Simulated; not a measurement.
# Two states of FeClO

```xyz
6
Lattice="3.7573 0.0000 0.0000 0.0000 7.6650 0.0000 0.0000 0.0000 3.3065" Properties=species:S:1:pos:R:3 pbc="T T T"
Fe    0.0000    0.7435    1.6532
Fe    1.8787    6.9215    0.0000
Cl    0.0000    2.3378    0.0000
Cl    1.8787    5.3271    1.6532
O     0.0000    7.0288    0.0000
O     1.8787    0.6362    1.6532
```

Method: PBE, with U_eff = 3.02 eV on Fe d (all-electron-ortho-atomic projectors); PAW, plane waves to 420 eV, 6×3×6 Γ-centred mesh, methfessel-paxton occupations (width 0.1844 eV), atoms fixed.

State A: Fe1 down, Fe2 up (collinear spin). State B: Fe1 up, Fe2 up, O5 up, O6 up (collinear spin).

Problem. Compare the two self-consistent states.

Solution. State A is lower by 6.7 meV an atom at zero smearing. So small a gap isn't resolved on this mesh where a state is a metal.

```
state  free energy (meV/atom)  largest moment in a small sphere (μB)  net moment (μB/cell)           gap on mesh (eV)  pressure (GPa)  largest force (eV/Å)
    A                     0.0                                   3.70                  0.00                       0.38            14.7                  1.62
    B                     6.6                                   3.71                  9.97  0.05 (under the smearing)            15.1                  1.64
```

Origin: a database entry at a rescaled volume. Caveats: atoms or cell far from equilibrium; wide smearing; the gap is not wide against the smearing; gaps of Fe, Co and Ni magnets come out low on these datasets; another magnetic order, which this cell may not hold, can open a gap; the k mesh is coarse if the cell is a metal.

Of two timed runs behind this (inputs of 6 atoms), the shorter took 53 s of wall time and the longer 79 s, on one thread (processor not recorded). The program was a development build.
